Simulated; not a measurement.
Here is a calculation.

input.yaml

```yaml
crystal:
  lattice:
    - [3.9, 0.0, 0.0]
    - [0.0, 3.9, 0.0]
    - [0.0, 0.0, 3.9]
  atoms:
    - { symbol: Pt, position: [0.5, 0.5, 0.0] }
    - { symbol: Pt, position: [0.5, 0.0, 0.5] }
    - { symbol: Pt, position: [0.0, 0.5, 0.5] }
    - { symbol: Mn, position: [0.0, 0.0, 0.0], spin: 4.0 }
kpoints:
  mp_grid: { grid: [7, 7, 7] }
scf:
  occupations: { method: fermi_dirac, width: 0.05 }
hamiltonian:
  xc: pbe
  pseudopotentials: { kind: all_electron, lapw: { basis_error: 0.001 } }
magnetization:
  spin_polarized: true
output:
  forces: true
  stress: true
  eigenvalues: true
  populations: true
```

Potentials or basis: all-electron LAPW, scalar-relativistic.

Launch:

```console
$ dft run input.yaml --threads 4 --pin off --max-ram 12288MiB --backend cpu --events-out ev --progress --plain --runs-dir out
```

(1) Estimate the band gap on the k mesh.

(2) What does it give for the net moment?

(3) Predict the pressure.

(4) Predict the site moments.

Answers

(1) none (metal or under the smearing width).

(2) 4.23 μB per cell.

(3) 4.7 GPa.

(4) Pt +0.15; Mn +3.83 μB.

Cost: the PBE single point behind this (4 atoms in its input) took 24 s of wall time on 4 threads of Arm Neoverse V2, with a peak memory of 0.92 GiB. The host was shared, so the time is rough. The program was a development build.
